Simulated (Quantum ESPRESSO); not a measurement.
Crystal: RbBr.

```xyz
2
Lattice="0.0000 3.4270 3.4270 3.4270 0.0000 3.4270 3.4270 3.4270 0.0000" Properties=species:S:1:pos:R:3 pbc="T T T"
Rb    0.0000    0.0000    0.0000
Br    3.4270    3.4270    3.4270
```

Program: Quantum ESPRESSO 7.5. Alike in all runs: cell as given; cutoff (eV) 626.

**Question.** Order these runs on this cell by their band gap on the k mesh, lowest first.
A. level PBE; potentials or basis PseudoDojo 0.4.1 SR PBE standard; spin off; k mesh 7 × 7 × 7; smearing fermi-dirac 0.05 eV; SCF threshold 4e-10 Ry
B. level PBE0; potentials or basis SG15 PBE 1.2; spin off; k mesh 4 × 4 × 4; smearing fixed; SCF threshold 1e-07 Ry; q mesh for exact exchange 4 × 4 × 4; cutoff for exact exchange 1251.72 eV
C. level PBE; potentials or basis PseudoDojo 0.4 FR PBE standard; spin SOC, no magnetisation; k mesh 7 × 7 × 7; smearing fermi-dirac 0.05 eV; SCF threshold 4e-10 Ry

**Answer.** C (4.20 eV), A (4.36 eV), B (6.16 eV).

Caveats: some levels on the path didn't converge (some runs).

Wall times with 2 atoms in the input: PBE0 single point, 30 s on 4 MPI ranks of AMD EPYC 9R45 (Zen 5); PBE band structure, 41 s on one thread of Arm Neoverse V2; PBE band structure with spin-orbit coupling, 3.1 min on one thread of Arm Neoverse V2. Each time covers all that its run computed. The hosts were shared with other jobs.
